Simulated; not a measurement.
## La2Sb: the relaxed cell by functional

The starting cell is an entry of the Crystallography Open Database (1980):

```
CELL_PARAMETERS angstrom
-2.31450 2.31450 9.04900
2.31450 -2.31450 9.04900
2.31450 2.31450 -9.04900
ATOMIC_POSITIONS crystal
La 0.50000 0.00000 0.50000
La 0.00000 0.50000 0.50000
La 0.32030 0.32030 0.00000
La 0.67970 0.67970 0.00000
Sb 0.13770 0.13770 0.00000
Sb 0.86230 0.86230 0.00000
```

Atoms and cell were relaxed at zero pressure with plane-wave PAW DFT (one set of PAW datasets, made under PBE, for all functionals; 420 eV, r2SCAN 500 eV; 8×8×8 Γ-centred mesh, fermi-dirac occupations of width 0.100 eV; no spin polarisation, no spin-orbit coupling, no dispersion correction), keeping the symmetry (I4/mmm, No. 139).

Q: What cells and energies do LDA, PBEsol, PBE, r2SCAN give?

A: The relaxed conventional cells:

| functional | a (Å) | c (Å) | volume (Å³/atom) | formation energy (eV/atom) |
| --- | --- | --- | --- | --- |
| LDA | 4.527 | 17.890 | 30.55 | -0.932 |
| PBEsol | 4.573 | 18.012 | 31.39 | -0.930 |
| PBE | 4.661 | 18.234 | 33.01 | -0.908 |
| r2SCAN | 4.657 | 18.306 | 33.09 | -1.074 |
| the entry | 4.629 | 18.098 | 32.32 | – |

LDA gives the smallest volume and r2SCAN the largest, 8.3 % more. Against the entry's volume: LDA -5.5 %, PBEsol -2.9 %, PBE +2.1 %, r2SCAN +2.4 %; PBE and r2SCAN come about as near. The formation energies span 0.17 eV an atom, lowest under r2SCAN.

Caveats: each relaxation keeps the start's symmetry, so a distorted cell may lie lower; computed cells are at 0 K with fixed nuclei, while the entry holds thermal expansion, often some tenths of a per cent in volume and more in soft crystals; formation energies are at zero smearing against the elements' usual phases under the same functional, gases as free molecules, uncorrected.

Timing: 5 timed runs behind this (inputs of 6 atoms) needed 1.8 to 3.6 min of wall time each (median 2.2 min), on 2 threads of Intel Xeon Platinum 8259CL (Skylake/Cascade Lake). Launch command: `dft run input.yaml --threads 2 --pin off --max-ram 5632MiB --backend cpu --events-out ev --progress --plain --runs-dir out`. The hosts were shared, so the times are rough. The program was a development build.
